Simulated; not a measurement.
**TiPt3 under changes of volume**

One of the cells (14.796 Å³/atom); the others are scaled copies at fixed shape and fractional positions:

```
Pt Ti
1.0
     3.89700    0.00000    0.00000
     0.00000    3.89700    0.00000
     0.00000    0.00000    3.89700
Pt Ti
3 1
Direct
  0.50000 0.50000 0.00000
  0.50000 0.00000 0.50000
  0.00000 0.50000 0.50000
  0.00000 0.00000 0.00000
```

- Program: an electronic-structure code
- Functional: r2SCAN
- Potentials or basis: all-electron LAPW, scalar-relativistic
- Cutoff: 255 eV (chosen from the basis error)
- Basis error allowed: 0.002 eV/atom
- k mesh: 7 × 7 × 7
- Occupations: fermi-dirac, width 0.05 eV
- Spin: no spin polarisation

```tsv
volume (Å³/atom)	energy over the lowest point (meV/atom)	pressure (GPa)
13.908	84.68	25.3
14.204	45.16	17.7
14.500	18.80	11.0
14.796	?	?
15.091	0.00	-0.4
15.387	5.08	-5.1
15.683	18.43	-9.3
```

Problem. What does the run at 14.796 Å³/atom give?

Solution. Energy over the lowest point 4.19 meV/atom; pressure 5.0 GPa.

Worked out: A Birch-Murnaghan fit of order 3 (a polynomial in V^(-2/3)) to the other rows has its minimum at 15.07 Å³/atom with B0 = V·E''(V) = 258 GPa and B' = 4.9. It gives 4.19 meV/atom at 14.796 Å³/atom, against the run's 4.19, and -dE/dV = 5.0 GPa, against 5.0.

Energies are extrapolated to zero smearing.

Time and hardware: 7 timed runs behind this (r2SCAN single point; inputs of 4 atoms) took 24 to 28 s of wall time each (median 26 s), on 2 threads of Arm Neoverse V2. Launch command: `dft run input.yaml --threads 2 --pin off --max-ram 8192MiB --backend cpu --events-out ev --progress --plain --runs-dir out`. The hosts were shared, so the times are rough. The program was a development build.
